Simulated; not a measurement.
## NbB$_{2}$: experiment and calculation

**Experimental background.**

“Evidence of unconventional superconductivity in the Ni-doped NbB2 system”, 2018, arxiv:1810.09976 reports, for a powder of NbB2: lattice constant a 3.1125 ± 0.0005 Å; lattice constant c 3.2653 ± 0.0004 Å.

The runs below are set against these values where they give the same quantity.

Computed with an electronic-structure code, DFT PBEsol, scalar-relativistic, plane waves, PAW.

Cutoff 420 eV; k points 18×18×14 on the computed 3-atom cell (Γ-centred); Gaussian smearing, width 0.10 eV; no spin polarisation.

Relaxed structure, symmetry kept:

```yaml
crystal:
  lattice:
    - [3.09605, 0.00000, 0.00000]
    - [-1.54802, 2.68125, 0.00000]
    - [0.00000, 0.00000, 3.28815]
  atoms:
    - { symbol: Nb, position: [0.00000, 0.00000, 0.00000] }
    - { symbol: B, position: [0.33333, 0.66667, 0.50000] }
    - { symbol: B, position: [0.66667, 0.33333, 0.50000] }
```

```json
{
 "Space group": "P6/mmm (No. 191)",
 "Volume per atom": "9.10 Å³",
 "Formation energy from the elements' standard states (uncorrected)": "-0.787 eV/atom",
 "Kohn–Sham band gap": "none (metal)",
 "Density of states at the Fermi level": "1.00 states/eV per cell",
 "Löwdin character within 0.5 eV of the Fermi level": "Nb 4d 72 %, B 2p 24 %",
 "Bulk modulus": "301 GPa",
 "Its pressure derivative": "4.0",
 "Bader charges (e)": "Nb (1 in the cell) 1.29, B (2 in the cell) -0.65"
}
```

Against the measured lattice constant a of NbB2, 3.1125 Å (powder; the paper above), the calculated 3.096 Å is off by -0.5 %. 3 values of this kind are on record (3.1024 to 3.1125 Å); this one was drawn at random among those near their median, those with a stated uncertainty first. Against the measured lattice constant c of NbB2, 3.2653 Å (powder; the paper above), the calculated 3.288 Å is off by +0.7 %. 2 values of this kind are on record (3.2653 to 3.267 Å); this one was drawn at random, those with a stated uncertainty first. 1 more, off the median of the measured values, is set aside. The calculation is for 0 K without zero-point motion.

Cost: 9 runs of about 2.9 core-minutes in all, on Arm Neoverse V2 (shared hosts).